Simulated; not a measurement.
**BiPd: strain energy, fitted**

BiPd, P6_3/mmc, a = 4.255 Å, c = 5.643 Å. The structure is a COD entry; whether it is the stable form wasn't checked. The program: PBEsol, PAW, 420 eV, Γ-centred 12×12×10 mesh on 4 atoms, Gaussian smearing 0.10 eV; no spin polarisation. Series: shear of c along a, cell held, atoms relaxed; x is the strain in per cent (engineering shear). y is the free energy over the unstrained cell, V0 = 22.113 Å³/atom. Symmetry makes y even in x.

```
x (%) y (meV/atom)
  0.0          0.00
  1.5          0.65
  3.0          2.60
  4.5          5.85
  6.0             ?
  9.0         23.52
```

Q: Fit y = c2 x² + c4 x⁴ to the other rows, turn c2 into a modulus, and predict the missing energy.

A: Least squares on the rows shown. y = 0.28847 x² + 2.3474×10⁻⁵ x⁴. In eV per unit strain² c2 is 2.885; this is the shear stiffness (E = ½ C V0 γ²): 2 × 2.885 × 160.2 / (22.113) = 42 GPa. At x = 6.0 the fit asked for gives 10.42 meV/atom. The run gave 10.40 meV/atom, so the fit is 0.02 meV/atom too high, a small miss on the scale of the series.

Spin–orbit coupling is left out, which can shift energies with elements as heavy as these.

Wall times with 4 atoms in the input, where recorded: PBEsol single point, 20 s on one thread of Arm Neoverse V1; PBEsol relaxation (5 runs), 2 to 3.3 min each on one thread of Arm Neoverse V2. This isn't a like-for-like benchmark. The hosts were shared, and the program was a development build.
